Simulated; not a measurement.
Crystal: Ti2GeC.

```
Ge Ti C
1.0
     3.08729    0.00000    0.00000
    -1.54365    2.67367    0.00000
     0.00000    0.00000   12.91561
Ge Ti C
2 4 2
Direct
  0.33333 0.66667 0.75000
  0.66667 0.33333 0.25000
  0.66667 0.33333 0.91066
  0.33333 0.66667 0.08934
  0.33333 0.66667 0.41066
  0.66667 0.33333 0.58934
  0.00000 0.00000 0.00000
  0.00000 0.00000 0.50000
```

The cell is a database's computed one.

| Quantity | Value |
| --- | --- |
| Program | unnamed code |
| Task | relaxation of cell and atoms |
| Functional | BLYP |
| Potentials or basis | built-in PAW |
| Cutoff | 420 eV (not typed: the program's choice for these potentials) |
| k mesh | 10 × 10 × 2 |
| Occupations | fermi-dirac, width 0.05 eV |
| Spin | no spin polarisation |

At the start: volume 13.33 Å³/atom.

Problem. How do energy, volume and symmetry change on relaxing?

Solution. It ends after 8 steps and the volume is 14.02 Å³/atom (+5.2 %); space group P6_3/mmc (No. 194, to 0.05 Å).

The path:
| step | energy change (eV) | largest force (eV/Å) | volume (Å³) |
| --- | --- | --- | --- |
| 1 | 0.0000 | 0.0458 | 106.61 |
| 2 | -0.0954 | 0.3567 | 113.90 |
| 3 | -0.1215 | 0.0504 | 112.23 |
| 4 | -0.1226 | 0.0067 | 112.03 |
| 5 | -0.1226 | 0.0018 | 112.08 |
| 6 | -0.1286 | 0.0020 | 112.08 |
| 7 | -0.1285 | 0.0000 | 112.15 |
| 8 | -0.1286 | 0.0000 | 112.15 |

Final structure:
```
Ge Ti C
1.0
     3.14068    0.00000    0.00000
    -1.57034    2.71991    0.00000
     0.00000    0.00000   13.12870
Ge Ti C
2 4 2
Direct
  0.33333 0.66667 0.75000
  0.66667 0.33333 0.25000
  0.66667 0.33333 0.91222
  0.33333 0.66667 0.08778
  0.33333 0.66667 0.41222
  0.66667 0.33333 0.58778
  0.00000 0.00000 0.00000
  0.00000 0.00000 0.50000
```

Caveat: the plane-wave basis is chosen anew once the cell has moved, so the energies of steps on either side of that aren't comparable; the PAW data sets come from PBE, with cores solved anew for the run's functional, which leaves a small shift of forces and pressure.

Timing: the BLYP cell relaxation behind this (8 atoms in its input) took 20 s of wall time on 4 threads of Arm Neoverse V2, with a peak memory of 0.49 GiB. Launch command: `dft run input.yaml --threads 4 --pin off --max-ram 11264MiB --backend cpu --events-out ev --progress --plain --runs-dir out`. The host was shared with other jobs. The program was a development build.
